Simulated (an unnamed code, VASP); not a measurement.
# TiSi in VASP and in the unnamed code

```xyz
2
Lattice="1.8162 -2.1176 0.0000 1.8162 2.1176 0.0000 0.0000 0.0000 3.8039" Properties=species:S:1:pos:R:3 pbc="T T T"
Ti    1.8313    0.0195   -0.0248
Si    0.0205   -0.0064    1.8620
```

Change from the starting cell: atoms moved at random, drawn with an rms of 0.05 Å.

Alike in both runs: task single point; functional PBE; k mesh 10 × 10 × 7; occupations fermi-dirac, width 0.05 eV; no spin polarisation.

|  | VASP | unnamed code |
| --- | --- | --- |
| version | VASP 6.6.1 | unnamed code |
| potentials or method | VASP PAW PBE potentials, release 64 (Ti_sv, Si) | unnamed-code PAW |
| plane-wave cutoff (eV) | 520 | 420 |
| valence electrons in the cell | 16 | 16 |

VASP gave:

| Item | Value |
| --- | --- |
| gap on the k mesh at the Fermi level (eV) | none |
| pressure (GPa) | 0.0 |
| largest component of the traceless stress (GPa) | 0.53 |
| rms of the force components (eV/Å) | 0.078 |

Task: What did the unnamed code give for the same quantities?

Result: gap on the k mesh at the Fermi level (eV): none; pressure (GPa): 0.1; largest component of the traceless stress (GPa): 0.51; rms of the force components (eV/Å): 0.078.

Atom by atom the forces differ by 0.000 eV/Å (rms over components). A gap of «none» marks a metal or a gap that the smearing closes.

How long it took:

- unnamed code: 13 s of wall time on 2 threads of an Arm Neoverse N1, started by `dft run input.yaml --threads 2 --pin off --max-ram 5120MiB --backend cpu --events-out ev --progress --plain --runs-dir out`.

Each run was timed once on a shared host, so it is rough. A time includes anything else that the run computed. The unnamed code was a development build. These times show the scale of the cost.
